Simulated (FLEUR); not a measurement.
Crystal: CeO2.

```xyz
3
Lattice="0.0000 2.7037 2.7037 2.7037 0.0000 2.7037 2.7037 2.7037 0.0000" Properties=species:S:1:pos:R:3 pbc="T T T"
Ce    0.0000    0.0000    0.0000
O     4.0555    4.0555    4.0555
O     1.3518    1.3518    1.3518
```

Base run:

| Property | Result |
| --- | --- |
| Program | FLEUR MaX-R8.1 (later development tree) |
| Functional | r2SCAN |
| Potentials or basis | all-electron |
| Basis | FLAPW |
| Kmax | 4.47 1/bohr |
| k mesh | 9 × 9 × 9 |
| Occupations | fermi-dirac, width 0.05 eV |
| Spin | collinear spin, ferromagnetic start |
| Starting moments | [1.0, 0.0, 0.0] μB |

Its results: band gap on the k mesh 2.38 eV, indirect (least direct gap 2.46 eV); net moment 0.00 μB per cell.

The run is repeated on the same cell with these changes: functional from r2SCAN to LDA. What comes out?

Band gap on the k mesh 2.04 eV, indirect (least direct gap 2.10 eV); net moment 0.00 μB per cell.

r2SCAN gives the wider gap, since meta-GGAs in the generalised Kohn-Sham scheme recover part of the derivative discontinuity.

Caveats: the magnetic or orbital state may not be the lowest; spin-orbit coupling is left out, which moves the levels of the heavy elements; without U or exact exchange the f levels are misplaced, which can shift volumes; the meta-GGA is that of a development version, with a GGA for the radial functions and cores and without core tails (some runs).

A k mesh can miss the band edges.

Not every run made on this cell is shown here.

Wall time of the runs with 3 atoms in the input: LDA band structure, 22 s on 4 MPI ranks of AMD EPYC 9R45 (Zen 5); r2SCAN band structure, 53 s on 4 MPI ranks of Arm Neoverse V2. Launch command: `inpgen -f crystal.txt -profile fastHighL; mpirun -n 4 fleur_MPI -pe_per_kpt 1; mpirun -n 4 fleur_MPI -pe_per_kpt 1 (bands)`. Each time covers all that its run computed. The hosts were shared with other jobs.
